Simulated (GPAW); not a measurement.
ScAs:

```
As Sc
1.0
     0.00000    2.73200    2.73200
     2.73200    0.00000    2.73200
     2.73200    2.73200    0.00000
As Sc
1 1
Direct
  0.50000 0.50000 0.50000
  0.00000 0.00000 0.00000
```

| Item | Value |
| --- | --- |
| Program | GPAW 26.7.0 |
| Task | relaxation of cell and atoms |
| Functional | BLYP |
| Dispersion | D3(BJ) |
| Potentials or basis | PAW data sets generated in the run's folder for this functional |
| Cutoff | 600 eV |
| Basis | pw |
| k mesh | 8 × 8 × 8 |
| Occupations | fermi-dirac, width 0.05 eV |
| Spin | no spin polarisation |

At the start: pressure -3.8 GPa; volume 20.39 Å³/atom.

Question: Where does the relaxation end?

Answer: Over 3 steps the energy falls by 10.3 meV/atom and the volume is 19.50 Å³/atom (-4.4 %); space group Fm-3m (No. 225, to 0.05 Å).

Step by step:
```csv
step,energy change (eV),largest force (eV/Å),pressure (GPa),volume (Å³)
1,0.0000,0.0000,-3.75,40.78
2,-0.0086,0.0000,-2.92,40.37
3,-0.0206,0.0000,0.14,39.01
```

Final structure:
```
As Sc
1.0
     0.00000    2.69177    2.69177
     2.69177    0.00000    2.69177
     2.69177    2.69177    0.00000
As Sc
1 1
Direct
  0.50000 0.50000 0.50000
  0.00000 0.00000 0.00000
```

Caveat: the real-space grid changes only in steps as the cell moves; pairwise dispersion overbinds metals, which lowers pressure and volume.

Timing: the BLYP+D3(BJ) cell relaxation behind this (2 atoms in its input) took 55 s of wall time on one thread of Arm Neoverse V1. The host was shared, so the time is rough.
